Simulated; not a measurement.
Fe$_{3}$Si: relaxation of cell and atoms

Level of theory: DFT, PBE, all-electron LAPW, scalar-relativistic.

Command: `dft run input.yaml --threads 1 --pin off --max-ram 6144MiB --backend cpu --events-out ev --progress --plain --runs-dir out` The run took 2.4 min on 1 thread of Intel(R) Xeon(R) 6975P-C (Granite Rapids) (shared host), peak memory 0.84 GiB.

```yaml
crystal:
  lattice:
    - [0.0, 2.7852711748, 2.7852711748]
    - [2.7852711748, 0.0, 2.7852711748]
    - [2.7852711748, 2.7852711748, 0.0]
  atoms:
    - { symbol: Fe, position: [0.75, 0.75, 0.75], spin: 3.0 }
    - { symbol: Fe, position: [0.25, 0.25, 0.25], spin: 3.0 }
    - { symbol: Fe, position: [0.5, 0.5, 0.5], spin: 3.0 }
    - { symbol: Si, position: [0.0, 0.0, 0.0] }
magnetization:
  spin_polarized: true
kpoints:
  mp_grid: { grid: [10, 10, 10] }
scf:
  occupations: { method: fermi_dirac, width: 0.05 }
hamiltonian:
  xc: pbe
  pseudopotentials: { kind: all_electron, lapw: { basis_error: 0.001 } }
output:
  forces: true
  stress: true
relax:
  f_tol: 0.005
  max_steps: 80
  cell: {}
```

The run is spin-polarised from parallel moments and ends with 4.99 μB in the cell; other orders may lie lower.

The cell is the one relaxed in the Materials Project (mp-2199); entries there can be hypothetical. The listed cell was then made from it by scaling, straining or moving an atom.

Each frame lists the cell vectors (Å), then Cartesian positions (Å); symmetry keeps all forces zero. Free energies count from the first step, -111795.8534 eV.

The walk took 4 evaluations in all; steps that aren't listed are left out.

Step 1: E = 0.0 meV, P = 3.63 GPa

```
cell 0.0000 2.7853 2.7853 2.7853 0.0000 2.7853 2.7853 2.7853 0.0000
Fe    4.1779    4.1779    4.1779
Fe    1.3926    1.3926    1.3926
Fe    2.7853    2.7853    2.7853
Si    0.0000    0.0000    0.0000
```

Step 2: E = -6.4 meV, P = 1.62 GPa

```
cell 0.0000 2.7937 2.7937 2.7937 0.0000 2.7937 2.7937 2.7937 0.0000
Fe    4.1905    4.1905    4.1905
Fe    1.3968    1.3968    1.3968
Fe    2.7937    2.7937    2.7937
Si    0.0000    0.0000    0.0000
```

How does the relaxation end?

It converges, with a = 5.601 Å, b = 5.601 Å, c = 5.601 Å, α = 90.00°, β = 90.00°, γ = 90.00° (conventional cell, space group Fm-3m). The last solve (on a basis chosen afresh for the final cell, so its energy is not quite comparable) gives E = -8.1 meV, P = 0.02 GPa:
```
cell 0.0000 2.8006 2.8006 2.8006 0.0000 2.8006 2.8006 2.8006 0.0000
Fe    4.2009    4.2009    4.2009
Fe    1.4003    1.4003    1.4003
Fe    2.8006    2.8006    2.8006
Si    0.0000    0.0000    0.0000
```
